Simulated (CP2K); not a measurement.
Runs of CP2K 2026.2 on TlBr. It takes space group Pm-3m (No. 221, cubic). The conventional cell has a = 3.980 Å, b = 3.980 Å, c = 3.980 Å, α = 90.00°, β = 90.00°, γ = 90.00°. Tl (site symmetry m-3m) is surrounded by 8 Br at 3.45 Å. Br (site symmetry m-3m) is surrounded by 8 Tl at 3.45 Å. 

```csv
level,cutoff of the non-local correlation (Ry),pressure (GPa)
M06-L,-,0.9
LDA,-,-2.3
PBE,-,(b)
OLYP,-,4.4
PBEsol,-,-0.9
vdW-DF2,300,3.6
revPBE,-,(a)
```

Alike in all rows: task band structure; potentials or basis POTENTIAL_UZH Tl GTH-PBE-q13, Br GTH-PBE-q7; TZVP-MOLOPT-PBE-GTH basis; no spin polarisation; cell as given; k mesh 7 × 7 × 7; smearing fermi-dirac 0.05 eV.

Problem. Fill in the values left out.

Solution. (a) 2.8; (b) 1.4.

Caveats: the basis of atomic orbitals isn't converged, which shifts pressures, moduli and gaps; the potentials were made for another functional, which shifts forces and pressure (some runs).

Run times: 7 timed runs behind this (inputs of 2 atoms) took 20 to 49 s of wall time each (median 22 s), on one thread of Arm Neoverse V2. Of these: LDA band structure, 20 s; M06-L band structure, 49 s. Each time covers all that its run computed. The hosts were shared, so the times are rough.
